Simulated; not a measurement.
The system is ThSi2.

```
Th Si
1.0
     3.98500    0.00000    0.00000
    -1.99250    3.45111    0.00000
     0.00000    0.00000    4.22000
Th Si
1 2
Direct
  0.00000 0.00000 0.00000
  0.66667 0.33333 0.50000
  0.33333 0.66667 0.50000
```

| Property | Result |
| --- | --- |
| Program | unnamed code |
| Task | relaxation of cell and atoms |
| Functional | LDA |
| Potentials or basis | all-electron LAPW, scalar-relativistic |
| Basis error allowed | 0.002 eV/atom |
| k mesh | 8 × 8 × 6 |
| Occupations | fermi-dirac, width 0.05 eV |
| Spin | no spin polarisation |

At the start: volume 19.35 Å³/atom.

Task: How do energy, volume and symmetry change on relaxing?

Result: Over 5 steps the energy falls by 13.4 meV/atom and the volume is 19.58 Å³/atom (+1.2 %); space group P6/mmm (No. 191, to 0.05 Å).

Step by step:
| step | energy change (eV) | largest force (eV/Å) | volume (Å³) |
| --- | --- | --- | --- |
| 1 | 0.0000 | 0.0000 | 58.04 |
| 2 | -0.0241 | 0.0000 | 57.22 |
| 3 | -0.0395 | 0.0000 | 58.49 |
| 4 | -0.0400 | 0.0000 | 58.74 |
| 5 | -0.0401 | 0.0000 | 58.74 |

Final structure:
```yaml
crystal:
  lattice:
    - [4.06729, 0.00000, 0.00000]
    - [-2.03364, 3.52237, 0.00000]
    - [0.00000, 0.00000, 4.09991]
  atoms:
    - { symbol: Th, position: [0.00000, 0.00000, 0.00000] }
    - { symbol: Si, position: [0.66667, 0.33333, 0.50000] }
    - { symbol: Si, position: [0.33333, 0.66667, 0.50000] }
```

Cost: the LDA cell relaxation behind this (3 atoms in its input) needed 20 s on 4 threads of AMD EPYC 7R43 (Zen 3), with a peak memory of 0.4 GiB. Launch command: `dft run input.yaml --threads 4 --pin off --max-ram 12288MiB --backend cpu --events-out ev --progress --plain --runs-dir out`. The host was shared, and the program was a development build.
